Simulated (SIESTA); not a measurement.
Set up this calculation in SIESTA 5.4.2, as an ASE script.

| Quantity | Value |
| --- | --- |
| Task | equation of state |
| Functional | PBEsol |
| Potentials or basis | PseudoDojo 0.4 standard (PBEsol files) |
| Basis | DZP (energy shift 0.003 Ry; two zetas on semicore shells) |
| Grid cutoff | 800 Ry |
| Energy shift | 0.003 Ry |
| k mesh | 7 × 7 × 5 |
| Occupations | fermi-dirac, width 0.05 eV |
| Spin | no spin polarisation |

The system is Te2Au.

```
Au Te
1.0
     3.59735   -2.20730    0.00000
     3.59735    2.20730    0.00000
    -0.00336    0.00000    5.07030
Au Te
1 2
Direct
  0.00000 0.00000 0.00000
  0.31065 0.31065 0.71167
  0.68935 0.68935 0.28833
```

These files were run (other wordings do the same):

run.py

```python
from ase import Atoms
from ase.calculators.siesta import Siesta
from ase.units import Ry, GPa
from ase.eos import EquationOfState

atoms = Atoms(
    ['Au', 'Te', 'Te'],
    cell=[
        [3.59735, -2.2073, 0.0],
        [3.59735, 2.2073, 0.0],
        [-0.0033627501, 0.0, 5.0702988849],
    ],
    scaled_positions=[
        [0.0, 0.0, 0.0],
        [0.31065, 0.31065, 0.71167],
        [0.68935, 0.68935, 0.28833],
    ],
    pbc=True,
)

fdf = {
    'SCFMustConverge': False,
    'OccupationFunction': 'FD',
    'ElectronicTemperature': '0.05 eV',
    'MaxSCFIterations': '120',
    'SCF.Mixer.Method': 'Pulay',
    'SCF.Mixer.Weight': '0.25',
    'SCF.Mixer.History': '8',
    'SCF.DM.Tolerance': '5.0e-05',
    'SCF.H.Tolerance': '1.0e-03 eV',
    'WriteForces': 'true',
    'Charge.Mulliken': 'end',
    'PAO.Basis': ['Au.1 5', 'n=5 0 2', '  2.662 0.000', 'n=6 0 2', '  6.968 0.000', 'n=5 1 2', '  3.170 0.000', 'n=6 1 1', '  6.968', 'n=5 2 2', '  5.436 0.000', 'Te.2 4', 'n=5 0 2', '  5.613 0.000', 'n=5 1 2', '  7.253 0.000', 'n=4 2 2', '  3.260 0.000', 'n=5 2 1', '  7.253'],
}
calc = Siesta(
    label="Te2Au",
    command="siesta < PREFIX.fdf > PREFIX.out",
    pseudo_path="pseudos",
    pseudo_qualifier="",
    xc=('GGA', 'PBEsol'),
    basis_set="DZP",
    mesh_cutoff=800 * Ry,
    energy_shift=0.003 * Ry,
    kpts=[7, 7, 5],
    spin="non-polarized",
    fdf_arguments=fdf,
)
atoms.calc = calc

cell0 = atoms.cell.copy()
volumes, energies = [], []
for x in [0.94, 0.96, 0.98, 1.0, 1.02, 1.04, 1.06]:
    atoms.set_cell(cell0 * x ** (1 / 3), scale_atoms=True)
    volumes.append(atoms.get_volume() / len(atoms))
    energies.append(atoms.get_potential_energy(force_consistent=True) / len(atoms))
    print(f"V = {volumes[-1]:.5f} A^3/atom   F = {energies[-1]:.6f} eV/atom", flush=True)
v0, e0, b0 = EquationOfState(volumes, energies, eos="birchmurnaghan").fit()
print(f"v0 = {v0:.4f} A^3/atom, e0 = {e0:.5f} eV/atom, B0 = {b0 / GPa:.1f} GPa")
```

Potentials or basis: PseudoDojo 0.4 standard (PBEsol files), DZP (energy shift 0.003 Ry; two zetas on semicore shells).

Run with:

```console
$ python run.py
```

Results of the run:

| Quantity | Value |
| --- | --- |
| Equilibrium volume | 26.26 Å³/atom |
| Bulk modulus at fixed shape and positions | 83 GPa |
| Pressure derivative of the bulk modulus | 5.7 |

Caveat: short orbitals over semicore shells can move pressures by several GPa; the cell was scaled at fixed shape and fractional positions, which overstates the stiffness of a crystal with free parameters, most of all of layers and chains; the basis of atomic orbitals isn't converged, which shifts pressures, moduli and gaps.

Run time: 4.4 min on 1 thread of Intel(R) Xeon(R) 6975P-C (Granite Rapids), on a shared host, peak memory 0.42 GiB.
